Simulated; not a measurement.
# AlGaN2 (P3m1): notebook, part 2 of 2

## 3. Band structure, r2SCAN

input.yaml

```yaml
crystal:
  lattice:
    - [3.1452826441, 0.0, 0.0]
    - [-1.572641322, 2.7238946718, 0.0]
    - [0.0, 0.0, 5.09689373]
  atoms:
    - { symbol: Ga, position: [0.6666666667, 0.3333333333, 0.49717421] }
    - { symbol: Al, position: [0.0, 0.0, 0.99926377] }
    - { symbol: "N", position: [0.0, 0.0, 0.62815839] }
    - { symbol: "N", position: [0.6666666667, 0.3333333333, 0.11180364] }
hamiltonian:
  xc: r2scan
  pseudopotentials: { kind: paw }
kpoints:
  mp_grid: { grid: [10, 10, 5] }
  band_path:
    path:
      - [[0.0, 0.0, 0.0], [0.5, 0.0, 0.0], [0.3333333333, 0.3333333333, 0.0], [0.0, 0.0, 0.0], [0.0, 0.0, 0.5], [0.5, 0.0, 0.5], [0.3333333333, 0.3333333333, 0.5], [0.0, 0.0, 0.5]]
      - [[0.5, 0.0, 0.5], [0.5, 0.0, 0.0]]
      - [[0.3333333333, 0.3333333333, 0.0], [0.3333333333, 0.3333333333, 0.5]]
    npoints: 14
scf:
  occupations: { method: fermi_dirac, width: 0.05 }
  n_extra_bands: 10
output:
  forces: true
  stress: true
  eigenvalues: true
  fatbands: true
```

Potentials or basis: built-in PAW.

The run is started by

```sh
$ dft run input.yaml --threads 2 --pin off --max-ram 5632MiB --backend cpu --events-out ev --progress --plain --runs-dir out
```

It took 22 s on 2 threads of Intel Xeon at 2.50GHz (Skylake/Cascade Lake), shared host; peak memory 0.49 GiB.

The run converged. Its results:

```yaml
Free_energy: -5104.8408 eV
Pressure: -0.4 GPa
Largest_force: 0.081 eV/Å
Band_gap_on_the_k_mesh: 3.37 eV, direct
Band_gap_along_the_path: 3.37 eV, direct
```

Forces on the atoms (eV/Å):
```
Ga   0.000  0.000  0.020
Al   0.000  0.000  0.009
N    0.000  0.000 -0.081
N    0.000  0.000  0.052
```

Stress tensor (GPa, compression positive):
```
-0.44  0.00  0.00
 0.00 -0.44  0.00
 0.00  0.00 -0.33
```

Levels at the corners of the path, in eV from the valence-band top:
```
point  band 11  band 12  band 13  band 14  band 15  band 16
    Γ    -0.14     0.00     0.00     3.37     6.24    10.53
    M    -2.53    -2.12    -0.90     5.86     6.40     7.45
    K    -2.94    -2.72    -2.69     5.53     9.00     9.02
    Γ    -0.14     0.00     0.00     3.37     6.24    10.53
    A    -0.98    -0.21    -0.21     5.47     6.30     9.76
    L    -1.91    -1.68    -1.47     5.12     5.63     8.50
    H    -4.03    -1.36    -1.13     7.21     7.59     7.95
    A    -0.98    -0.21    -0.21     5.47     6.30     9.76
    L    -1.91    -1.68    -1.47     5.12     5.63     8.50
    M    -2.53    -2.12    -0.90     5.86     6.40     7.45
    K    -2.94    -2.72    -2.69     5.53     9.00     9.02
    H    -4.03    -1.36    -1.13     7.21     7.59     7.95
```

Caveat: the PAW data sets come from PBE, with cores solved anew for the run's functional, which leaves a small shift of forces and pressure. r2SCAN opens gaps a little over a GGA but as a rule still falls short of measured ones.

## 4. Single point, LDA, 10.26 Å³/atom (volume scaled by 0.94)

input.yaml

```yaml
crystal:
  lattice:
    - [3.0810751861, 0.0, 0.0]
    - [-1.540537593, 2.6682893821, 0.0]
    - [0.0, 0.0, 4.9928462955]
  atoms:
    - { symbol: Ga, position: [0.6666666667, 0.3333333333, 0.49717421] }
    - { symbol: Al, position: [0.0, 0.0, 0.99926377] }
    - { symbol: "N", position: [0.0, 0.0, 0.62815839] }
    - { symbol: "N", position: [0.6666666667, 0.3333333333, 0.11180364] }
hamiltonian:
  xc: lda
  pseudopotentials: { kind: paw }
kpoints:
  mp_grid: { grid: [10, 10, 5] }
scf:
  occupations: { method: fermi_dirac, width: 0.05 }
output:
  forces: true
  stress: true
  eigenvalues: true
```

The run is started by

```sh
$ dft run input.yaml --threads 2 --pin off --max-ram 5632MiB --backend cpu --events-out ev --progress --plain --runs-dir out
```

Wall time 4.3 s (2 threads of Intel Xeon at 2.50GHz (Skylake/Cascade Lake), shared host); peak memory 0.37 GiB.

The run converged. Its results:

```
Free energy            : -4971.8833 eV
Pressure               : 8.2 GPa
Largest force          : 0.172 eV/Å
Band gap on the k mesh : 3.35 eV, direct
```

Caveat: odd divisions of the mesh miss points on the zone boundary, where band edges often lie, so the gap on the mesh can be too wide; the pressure holds a Pulay correction of +0.7 GPa for the finite cutoff; the PAW data sets come from PBE, with cores solved anew for the run's functional, which leaves a small shift of forces and pressure.

## 5. Single point, LDA, 10.48 Å³/atom (volume scaled by 0.96)

Edit input.yaml of step 4 so:

```diff
@@ -2,5 +2,5 @@
   lattice:
-    - [3.0810751861, 0.0, 0.0]
-    - [-1.540537593, 2.6682893821, 0.0]
-    - [0.0, 0.0, 4.9928462955]
+    - [3.1027736136, 0.0, 0.0]
+    - [-1.5513868068, 2.6870807715, 0.0]
+    - [0.0, 0.0, 5.0280083434]
   atoms:
```

The run is started by

```sh
$ dft run input.yaml --threads 2 --pin off --max-ram 5632MiB --backend cpu --events-out ev --progress --plain --runs-dir out
```

Run time: 4.4 s. Hardware: 2 threads of Intel Xeon at 2.50GHz (Skylake/Cascade Lake), shared host; peak memory 0.37 GiB.

It converged, with:

* Free energy: -4971.9142 eV
* Pressure: 3.3 GPa
* Largest force: 0.176 eV/Å
* Band gap on the k mesh: 3.19 eV, direct

Caveat: odd divisions of the mesh miss points on the zone boundary, where band edges often lie, so the gap on the mesh can be too wide; the pressure holds a Pulay correction of +0.7 GPa for the finite cutoff; the PAW data sets come from PBE, with cores solved anew for the run's functional, which leaves a small shift of forces and pressure.

## 6. Single point, LDA, 10.70 Å³/atom (volume scaled by 0.98)

Edit input.yaml of step 5 so:

```diff
@@ -2,5 +2,5 @@
   lattice:
-    - [3.1027736136, 0.0, 0.0]
-    - [-1.5513868068, 2.6870807715, 0.0]
-    - [0.0, 0.0, 5.0280083434]
+    - [3.1241727286, 0.0, 0.0]
+    - [-1.5620863642, 2.7056129487, 0.0]
+    - [0.0, 0.0, 5.0626853588]
   atoms:
```

Potentials or basis: built-in PAW.

The run is started by

```sh
$ dft run input.yaml --threads 2 --pin off --max-ram 5632MiB --backend cpu --events-out ev --progress --plain --runs-dir out
```

Run time: 4.5 s. Hardware: 2 threads of Intel Xeon at 2.50GHz (Skylake/Cascade Lake), shared host; peak memory 0.38 GiB.

Results (log left out):

```
Free energy            : -4971.9201 eV
Pressure               : -1.1 GPa
Largest force          : 0.178 eV/Å
Band gap on the k mesh : 3.04 eV, direct
```

Caveat: odd divisions of the mesh miss points on the zone boundary, where band edges often lie, so the gap on the mesh can be too wide; the pressure holds a Pulay correction of +0.7 GPa for the finite cutoff; the PAW data sets come from PBE, with cores solved anew for the run's functional, which leaves a small shift of forces and pressure.

## 7. Single point, LDA, 10.92 Å³/atom

Edit input.yaml of step 6 so:

```diff
@@ -2,5 +2,5 @@
   lattice:
-    - [3.1241727286, 0.0, 0.0]
-    - [-1.5620863642, 2.7056129487, 0.0]
-    - [0.0, 0.0, 5.0626853588]
+    - [3.1452826441, 0.0, 0.0]
+    - [-1.572641322, 2.7238946718, 0.0]
+    - [0.0, 0.0, 5.09689373]
   atoms:
```

The run is started by

```sh
$ dft run input.yaml --threads 2 --pin off --max-ram 5632MiB --backend cpu --events-out ev --progress --plain --runs-dir out
```

Run time: 4 s. Hardware: 2 threads of Intel Xeon at 2.50GHz (Skylake/Cascade Lake), shared host; peak memory 0.37 GiB.

The run converged. Its results:

```yaml
Free_energy: -4971.9035 eV
Pressure: -5.0 GPa
Largest_force: 0.178 eV/Å
Band_gap_on_the_k_mesh: 2.89 eV, direct
```

Caveat: odd divisions of the mesh miss points on the zone boundary, where band edges often lie, so the gap on the mesh can be too wide; the pressure holds a Pulay correction of +0.7 GPa for the finite cutoff; the PAW data sets come from PBE, with cores solved anew for the run's functional, which leaves a small shift of forces and pressure.

## 8. Single point, LDA, 11.14 Å³/atom (volume scaled by 1.02)

Edit input.yaml of step 7 so:

```diff
@@ -2,5 +2,5 @@
   lattice:
-    - [3.1452826441, 0.0, 0.0]
-    - [-1.572641322, 2.7238946718, 0.0]
-    - [0.0, 0.0, 5.09689373]
+    - [3.1661129375, 0.0, 0.0]
+    - [-1.5830564687, 2.7419342351, 0.0]
+    - [0.0, 0.0, 5.1306489768]
   atoms:
```

The run is started by

```sh
$ dft run input.yaml --threads 2 --pin off --max-ram 5632MiB --backend cpu --events-out ev --progress --plain --runs-dir out
```

Run time: 4.8 s. Hardware: 2 threads of Intel Xeon at 2.50GHz (Skylake/Cascade Lake), shared host; peak memory 0.38 GiB.

The run converged. Its results:

| Quantity | Value |
| --- | --- |
| Free energy | -4971.8663 eV |
| Pressure | -8.5 GPa |
| Largest force | 0.176 eV/Å |
| Band gap on the k mesh | 2.75 eV, direct |

Caveat: odd divisions of the mesh miss points on the zone boundary, where band edges often lie, so the gap on the mesh can be too wide; the pressure holds a Pulay correction of +0.6 GPa for the finite cutoff; the PAW data sets come from PBE, with cores solved anew for the run's functional, which leaves a small shift of forces and pressure.

## 9. Single point, LDA, 11.35 Å³/atom (volume scaled by 1.04)

Edit input.yaml of step 8 so:

```diff
@@ -2,5 +2,5 @@
   lattice:
-    - [3.1661129375, 0.0, 0.0]
-    - [-1.5830564687, 2.7419342351, 0.0]
-    - [0.0, 0.0, 5.1306489768]
+    - [3.1866726885, 0.0, 0.0]
+    - [-1.5933363442, 2.7597395017, 0.0]
+    - [0.0, 0.0, 5.1639658128]
   atoms:
```

Potentials or basis: built-in PAW.

The run is started by

```sh
$ dft run input.yaml --threads 2 --pin off --max-ram 5632MiB --backend cpu --events-out ev --progress --plain --runs-dir out
```

Run time: 4.5 s. Hardware: 2 threads of Intel Xeon at 2.50GHz (Skylake/Cascade Lake), shared host; peak memory 0.38 GiB.

It converged, with:

- Free energy: -4971.8111 eV
- Pressure: -11.7 GPa
- Largest force: 0.174 eV/Å
- Band gap on the k mesh: 2.60 eV, direct

Caveat: odd divisions of the mesh miss points on the zone boundary, where band edges often lie, so the gap on the mesh can be too wide; the pressure holds a Pulay correction of +0.6 GPa for the finite cutoff; the PAW data sets come from PBE, with cores solved anew for the run's functional, which leaves a small shift of forces and pressure.

## 10. Single point, LDA, 11.57 Å³/atom (volume scaled by 1.06)

Edit input.yaml of step 9 so:

```diff
@@ -2,5 +2,5 @@
   lattice:
-    - [3.1866726885, 0.0, 0.0]
-    - [-1.5933363442, 2.7597395017, 0.0]
-    - [0.0, 0.0, 5.1639658128]
+    - [3.2069705141, 0.0, 0.0]
+    - [-1.603485257, 2.7773179343, 0.0]
+    - [0.0, 0.0, 5.1968582016]
   atoms:
@@ -21 +21,5 @@
   eigenvalues: true
+  write_density: true
+  write_potential: true
+  elf: true
+  volumetric_format: npy
```

The run is started by

```sh
$ dft run input.yaml --threads 2 --pin off --max-ram 5632MiB --backend cpu --events-out ev --progress --plain --runs-dir out
```

Run time: 6.4 s. Hardware: 2 threads of Intel Xeon at 2.50GHz (Skylake/Cascade Lake), shared host; peak memory 0.39 GiB.

It converged, with:

```yaml
Free_energy: -4971.7393 eV
Pressure: -14.6 GPa
Largest_force: 0.170 eV/Å
Band_gap_on_the_k_mesh: 2.47 eV, direct
```

Caveat: odd divisions of the mesh miss points on the zone boundary, where band edges often lie, so the gap on the mesh can be too wide; the pressure holds a Pulay correction of +0.6 GPa for the finite cutoff; the PAW data sets come from PBE, with cores solved anew for the run's functional, which leaves a small shift of forces and pressure.

## 11. Equation of state, LDA

This step only gathers the single runs of the series.

What came out:

```
Equilibrium volume                        : 10.64 Å³/atom
Bulk modulus at fixed shape and positions : 207 GPa
Pressure derivative of the bulk modulus   : 4.1
```

Energy against volume, from the lowest point:
```tsv
volume (Å³/atom)	energy (meV/atom)
10.262	9.19
10.480	1.46
10.698	0.00
10.917	4.14
11.135	13.44
11.353	27.24
11.572	45.19
```

Caveat: the cell was scaled at fixed shape and fractional positions, which overstates the stiffness of a crystal with free parameters, most of all of layers and chains.

## 12. Overview

```csv
task,level,k mesh,cutoff (eV),smearing,points for each segment of the path,gap on the mesh (eV)
Born charges and dielectric tensor,PBE,8 × 8 × 6,420,fixed,-,2.88
band structure,r2SCAN,10 × 10 × 5,500,fermi-dirac 0.05 eV,14,3.37
equation of state,LDA,10 × 10 × 5,420,fermi-dirac 0.05 eV,-,-
```

Alike in all rows: potentials or basis built-in PAW; no spin polarisation; cell as given.

Caveats: the PAW data sets come from PBE, with cores solved anew for the run's functional, which leaves a small shift of forces and pressure (some runs); the cell was scaled at fixed shape and fractional positions, which overstates the stiffness of a crystal with free parameters, most of all of layers and chains (some runs).

Absolute energies hang on the potentials; compare differences alone.
